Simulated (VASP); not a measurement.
Runs of VASP 6.6.1 on Nb2GaC. The structure is hexagonal, space group P6_3/mmc (No. 194). The conventional cell has a = 3.150 Å, b = 3.150 Å, c = 13.597 Å, α = 90.00°, β = 90.00°, γ = 120.00°. Around Nb (site symmetry 3m) lie 3 C at 2.20 Å. Ga (site symmetry -6m2) has 6 Nb at 2.83 Å and 6 Ga at 3.15 Å as nearest neighbours. C (site symmetry -3m) has 6 Nb at 2.20 Å as nearest neighbours. The cell comes from a database or a generator and needn't be the stable form of this composition.

```csv
task,level,potentials or basis,cell,cutoff (eV),smearing,other keys,gap on the mesh (eV),pressure (GPa),largest force (eV/Å)
relaxation of cell and atoms,BEEF-vdW,"VASP PAW PBE potentials, release 64 (Nb_sv, Ga_d, C)",relaxed,600,fermi-dirac 0.02 eV,-,none,0.0,-
atomic charges,PBEsol+D4,"VASP PAW PBE potentials, release 64 (Nb_sv, Ga_d, C_s)",cell strained at random at fixed volume,400,fermi-dirac 0.05 eV,-,none,-9.6,0.67
density of states,RPBE+D3(BJ),"VASP PAW PBE potentials, release 64 (Nb_sv_GW, Ga_d_GW, C_GW)",as given,800,gaussian 0.01 eV,ENCUT = 800,none,-33.5,1.11
atomic charges,optB86b-vdW,"VASP PAW PBE potentials, release 64 (Nb_sv, Ga_d, C)",as given,520,gaussian 0.1 eV,-,none,-3.6,0.41
single point,revPBE+D4,"VASP PAW PBE potentials, release 54 (Nb_sv, Ga_d, C)",as given,520,gaussian 0.05 eV,-,none,-6.0,0.58
single point,RPBE,"VASP PAW PBE potentials, release 54 (Nb_sv, Ga_d, C)",as given,520,gaussian 0.1 eV,-,none,(b),(a)
```

Alike in all rows: no spin polarisation; k mesh 10 × 10 × 2.

Fill in the values left out.

(a) 0.47; (b) 1.9.

Caveats: the PAW data sets were made with another functional, which shifts forces and pressure a little; pairwise dispersion overbinds metals, which lowers pressure and volume (some runs); the pressure on the cell as given is tens of GPa (some runs).

A k mesh can miss the band edges, and the runs leave out spin-orbit coupling on Ga, Nb.

A gap of «none» marks a metal or a gap under the smearing width.

Timing: 6 timed runs behind this (inputs of 8 atoms) took 2 to 20 min of wall time each (median 4.9 min), on one MPI rank of Intel Xeon 6975P-C (Granite Rapids). Of these: revPBE+D4 single point, 2 min; RPBE single point, 2.9 min; BEEF-vdW cell relaxation, 20 min. Launch command of the longest: `mpirun -np 1 vasp_std > vasp.out`. The times give a sense of scale, and aren't a controlled comparison. The hosts were shared with other jobs.
